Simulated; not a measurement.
Runs of the program on PbSe. The cell holds a slab with vacuum, 4 atoms: a = 4.415 Å, b = 4.415 Å, c = 12.399 Å, α = 100.23°, β = 100.23°, γ = 90.13°.

```tsv
level	cutoff (eV)	gap on the mesh (eV)	largest force (eV/Å)
PBE	201	1.56	0.25
r2SCAN	201	1.87	(b)
PBEsol	202	1.51	0.46
LDA	202	1.46	(a)
```

Alike in all rows: task band structure; potentials or basis all-electron LAPW, scalar-relativistic; no spin polarisation; cell as given; k mesh 6 × 6 × 3; smearing fermi-dirac 0.05 eV; basis error allowed 0.002 eV/atom.

Task: Estimate the missing entries.

Result: (a) 0.57; (b) 0.39.

Caveats: spin-orbit coupling is left out, which as a rule narrows the gap of such compounds by several tenths of an eV.

A k mesh can miss the band edges, and the runs leave out spin-orbit coupling on Pb, Se.

Cost: 4 timed runs behind this (inputs of 4 atoms) needed 4.4 to 4.8 min of wall time each, on 2 threads of Intel Xeon at 2.5 GHz (Skylake/Cascade Lake). The hosts were shared, so the times are rough. The program was a development build.
